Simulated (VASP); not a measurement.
Wanted: the native input for a VASP 6.6.1 run.

- Task: single point
- Functional: PBE
- Potentials or basis: VASP PAW PBE potentials, release 64 (Te, Cd)
- Cutoff: 520 eV
- k mesh: 7 × 7 × 4
- Occupations: fermi-dirac, width 0.05 eV
- Spin: no spin polarisation
- Further INCAR settings: ALGO = Normal; EDIFF = 1e-07; NBANDS = 26

The structure of CdTe lies in POSCAR:

```
CdTe
1.0
    4.6332671542      0.0000000000      0.0000000000
   -2.3166335771      4.0125270580      0.0000000000
    0.0000000000      0.0000000000      7.6024321800
Te Cd
2 2
Direct
    0.6666666667      0.3333333333      0.8746354400
    0.3333333333      0.6666666667      0.3746354400
    0.6666666667      0.3333333333      0.5003645600
    0.3333333333      0.6666666667      0.0003645600
```

Measurements of this composition are mostly on another form, of space group No. 216.

The input as run:

INCAR

```
  PREC = Accurate
  ENCUT = 520
  EDIFF = 1E-7
  ISMEAR = -1
  SIGMA = 0.05
  LREAL = F
  LASPH = T
  NELM = 80
  ALGO = Normal
  ISIF = 2
  LWAVE = F
  LCHARG = F
  GGA = PE
  NBANDS = 26
```

KPOINTS

```
Automatic mesh
0
Gamma
  7 7 4
```

Potentials or basis: VASP PAW PBE potentials, release 64 (Te, Cd).

Command:

```bash
$ cat potpaw_PBE.64/Te/POTCAR potpaw_PBE.64/Cd/POTCAR > POTCAR
$ mpirun -np 1 vasp_std > vasp.out
```

Results of the run:

The pressure is 1.1 GPa and the band gap on the k mesh is 0.69 eV, direct.

Caveat: spin-orbit coupling is left out, which moves the levels of the heavy elements.

Run time: 67 s on 1 thread of Intel(R) Xeon(R) Platinum 8488C (Sapphire Rapids), with other jobs on the host, peak memory 0.29 GiB.
